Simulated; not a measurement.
Input and command of a calculation (plane waves; scalar-relativistic PAW potentials unless the input names others):

```yaml
crystal:
  lattice:
    - [5.5073398859, 5.5073398859, -5.5073398859]
    - [-5.5073398859, -5.5073398859, -5.5073398859]
    - [-5.5073398859, 5.5073398859, 5.5073398859]
  atoms:
    - { symbol: Al, position: [0.2480548145, -0.0011827005, 0.7474942904] }
    - { symbol: Al, position: [0.4981486654, 0.7488813944, 0.7475961698] }
    - { symbol: Al, position: [0.7349099995, 0.4987082422, 0.7344964739] }
    - { symbol: Al, position: [0.7481275802, -0.0010781446, 0.2475719385] }
    - { symbol: Al, position: [-0.0019308938, 0.9882651763, -0.0025886943] }
    - { symbol: Al, position: [0.2611719151, 0.7619168691, -0.002472064] }
    - { symbol: Al, position: [0.4875824228, 0.4988439069, -0.0024960119] }
    - { symbol: Al, position: [0.7350629487, 0.235873758, -0.0023637427] }
    - { symbol: Al, position: [-0.0018597804, 0.235839735, 0.7345554488] }
    - { symbol: Al, position: [0.508570123, 0.0092509321, 0.5080428926] }
    - { symbol: Al, position: [0.7481485643, 0.748912858, 0.4975854212] }
    - { symbol: Al, position: [-0.0017813013, 0.7620795077, 0.2606406391] }
    - { symbol: Al, position: [0.2611987245, 0.4989089214, 0.2606841081] }
    - { symbol: Al, position: [0.4981102341, 0.2489100138, 0.2475539932] }
    - { symbol: Al, position: [-0.0018332496, 0.4989299863, 0.4872064921] }
    - { symbol: Al, position: [0.2481185158, 0.2488787878, 0.4975417934] }
    - { symbol: P, position: [0.249287583, 1.0035761704, -0.0024582846] }
    - { symbol: P, position: [0.502830318, 0.7500400297, -0.0024137369] }
    - { symbol: P, position: [0.750053108, 0.498945043, -0.0023339529] }
    - { symbol: P, position: [0.7446066909, -0.0057660893, 0.492908045] }
    - { symbol: P, position: [-0.0018933796, 1.0036507615, 0.2486301123] }
    - { symbol: P, position: [0.2462420334, 0.7469818584, 0.2456416211] }
    - { symbol: P, position: [0.5028216655, 0.498918231, 0.2487076944] }
    - { symbol: P, position: [0.7470027802, 0.2477985817, 0.251171041] }
    - { symbol: P, position: [-0.0018788601, 0.2508115772, -0.002371673] }
    - { symbol: P, position: [0.4934390867, 0.9941933311, 0.7440588046] }
    - { symbol: P, position: [0.7469209928, 0.7522673252, 0.7463553429] }
    - { symbol: P, position: [-0.0019170382, 0.7500046921, 0.5021617974] }
    - { symbol: P, position: [0.2492882736, 0.4989023976, 0.5023055319] }
    - { symbol: P, position: [0.4933559046, 0.2451800608, 0.4927818076] }
    - { symbol: P, position: [-0.001961638, 0.498842172, 0.7494386132] }
    - { symbol: P, position: [0.251629711, 0.2476985891, 0.7463914355] }
    - { symbol: Al, position: [-0.0018923297, 0.4988494553, -0.0024226189] }
  host:
    lattice:
      - [0.0, 2.7536699429, 2.7536699429]
      - [2.7536699429, 0.0, 2.7536699429]
      - [2.7536699429, 2.7536699429, 0.0]
    atoms:
      - { symbol: Al, position: [0.0, 0.0, 0.0] }
      - { symbol: P, position: [0.75, 0.75, 0.75] }
total_charge: 3
basis:
  ecutwfc: 420
  xc_grid: 2
kpoints:
  mp_grid: { grid: [2, 3, 3], shift: [0.5, 0.5, 0.5] }
hamiltonian:
  xc: pbe
scf:
  occupations: { method: gaussian, width: 0.01 }
  max_iter: 60
output:
  forces: true
  eigenvalues: true
```

```bash
dft run input.yaml --threads 4 --pin off --max-ram 10240MiB --backend cpu --events-out ev --progress --plain --runs-dir out
```

Abridged log:
```
Pseudopotentials: kind: paw
Pseudopotential: Al, paw, valence charge 3, recommended cutoff 420 eV (normal)
Pseudopotential: P, paw, valence charge 5, recommended cutoff 420 eV (normal)
Functional definition: PBE
Crystal: 33 atoms, lattice volume = 668.168 Å³
Basis set: ecut = 420 eV, 13067 PW (Γ), exchange–correlation on 128×128×128 points (8 copies of the dense FFT grid, shifted against one another)
Bands: 97, of which v1, the nominal top of the filled ones, is band 64 counted from 1 (63 counted from 0)
Symmetry: 1 space group operations
Space group: P1 (ITA 1), of the structure as read, at distance tolerance 8.7e-5 Å
k-points: 9 of 18 (time reversal used)
Initial density: superposition of atomic densities (neutral atoms scaled as one to the charged cell's electrons: chi_scale 0, normalization atom), corrected by the library's trained network
Initial wavefunctions: pseudopotential atomic-orbital guess
Functional: x = pbe(κ = 0.804, μ = 0.21951497), c = pbe(β = 0.06672455)
SCF iter   1: F=—  HF=-21265.275414 eV  |F-HF|=—  |Δ(HF+E_count)|=         —  Δρ=6.71e-3  dr2=7.05e-1  ethr=1.77e-3  ⟨swp⟩=8.7  Hψ=4948  notcnv=0  defer=109
SCF iter   2: F=—  HF=-21265.087699 eV  |F-HF|=—  |Δ(HF+E_count)|=   1.88e-1  Δρ=2.83e-3  dr2=1.21e-1  ethr=5.51e-4  ⟨swp⟩=3.3  Hψ=1544  notcnv=0  defer=260
SCF iter   3: F=—  HF=-21265.050399 eV  |F-HF|=—  |Δ(HF+E_count)|=   3.73e-2  Δρ=7.05e-4  dr2=6.43e-3  ethr=9.44e-5  ⟨swp⟩=3.0  Hψ=1263  notcnv=0  defer=53
automatic band count: iteration 3 solves 74 bands in place of 97: the levels show a gap, and the empty bands left out lie too high to hold charge; the band table lists the bands solved (type scf.n_extra_bands for more)
SCF iter   4: F=—  HF=-21265.050378 eV  |F-HF|=—  |Δ(HF+E_count)|=   2.13e-5  Δρ=2.11e-4  dr2=5.87e-4  ethr=5.03e-6  ⟨swp⟩=3.8  Hψ=1132  notcnv=0  defer=53
SCF iter   5: F=—  HF=-21265.050655 eV  |F-HF|=—  |Δ(HF+E_count)|=   2.77e-4  Δρ=6.62e-5  dr2=3.93e-5  ethr=4.59e-7  ⟨swp⟩=2.1  Hψ=1200  notcnv=0  defer=53
SCF iter   6: F=—  HF=-21265.050972 eV  |F-HF|=—  |Δ(HF+E_count)|=   3.17e-4  Δρ=1.22e-5  dr2=1.57e-6  ethr=3.07e-8  ⟨swp⟩=2.0  Hψ=1242  notcnv=0  defer=53
SCF iter   7: F=—  HF=-21265.050973 eV  |F-HF|=—  |Δ(HF+E_count)|=   1.41e-6  Δρ=3.10e-6  dr2=1.23e-7  ethr=1.23e-9  ⟨swp⟩=2.0  Hψ=1189  notcnv=0  defer=53
SCF iter   8: F=-21265.050973 eV  HF=-21265.050973 eV  |F-HF|=7.06e-10  |Δ(HF+E_count)|=   3.70e-8  Δρ=7.45e-7  dr2=8.04e-9  ethr=7.81e-11  ⟨swp⟩=15.4  Hψ=3308  notcnv=0
SCF 1 converged in 8 iterations: F = -21265.050973 eV  dr2 = 8.04e-9
SCF converged after 8 iterations
Free energy (F): -21265.050973 eV
Harris-Foulkes:  -21265.050973 eV  (|F-HF|=7.06e-10)
Internal energy: -21265.050973 eV  (E = F + TS)
E sigma→0 (E₀):  -21265.050973 eV
Fermi energy:    5.698618 eV
--- Forces (eV/Å), atoms counted from 1 ---
  atom   1  Al    -0.00095979     0.00108776    -0.00112718
  atom   2  Al    -0.00124950    -0.00077671    -0.00014691
  atom   3  Al     0.00005202     0.00680139    -0.00207981
  atom   4  Al    -0.00108079     0.00005078     0.00166488
  atom   5  Al    -0.00604678    -0.00145845    -0.00182114
  atom   6  Al    -0.00065514    -0.00134603     0.00679461
  atom   7  Al    -0.00150275     0.00322742    -0.00114470
  atom   8  Al     0.00098251    -0.00155033    -0.00636205
  atom   9  Al    -0.00746600    -0.00118572     0.00040215
  atom  10  Al    -0.00137713    -0.00199839    -0.00075799
  atom  11  Al     0.00064219    -0.00246648     0.00135489
  atom  12  Al     0.00636880    -0.00261064     0.00220084
  atom  13  Al     0.00206726    -0.00689913    -0.00013193
  atom  14  Al    -0.00048459     0.00009060    -0.00014994
  atom  15  Al     0.00036556    -0.00324292     0.00072556
  atom  16  Al    -0.00063972     0.00030972     0.00109284
  atom  17  P      0.00178869     0.00058434     0.00007543
  atom  18  P      0.00134067     0.00045508     0.00133377
  atom  19  P     -0.00099641    -0.00389800     0.00273941
  atom  20  P      0.00338673     0.00146763     0.00041090
  atom  21  P      0.00154808     0.00266262     0.00164634
  atom  22  P     -0.00040772     0.00167266    -0.00161213
  atom  23  P      0.00022399    -0.00123748     0.00057803
  atom  24  P     -0.00056729     0.00163243     0.00106996
  atom  25  P      0.00597006     0.00452327     0.00239831
  atom  26  P      0.00029100     0.00031030    -0.00024822
  atom  27  P     -0.00102687    -0.00172909    -0.00228862
  atom  28  P     -0.00027638     0.00385726     0.00034776
  atom  29  P     -0.00007876     0.00075757    -0.00076991
  atom  30  P     -0.00192320    -0.00007324     0.00025477
  atom  31  P      0.00092326     0.00193345    -0.00292859
  atom  32  P      0.00146099     0.00036776    -0.00202545
  atom  33  Al    -0.00067098    -0.00132259    -0.00149611
```

One setting here is unusual or wrong in general: a mesh that breaks the symmetry (kpoints.mp_grid.grid: [2, 2, 2] → [2, 3, 3]). For this cell it did little harm to the result: the run converged in 8 SCF iterations with an energy at zero smearing 0.52 meV/atom below the reference's, largest force 0.008 eV/Å, gap on the mesh 1.76 eV. A reference run on usual settings, whose relaxation ended at this geometry, converged, and the end of its own relaxation has largest force 0.007 eV/Å, gap on the mesh 1.85 eV.

The run took 16 s on 4 threads of Intel(R) Xeon(R) Platinum 8259CL CPU @ 2.50GHz (Skylake/Cascade Lake) (shared host), peak memory 1.7 GiB.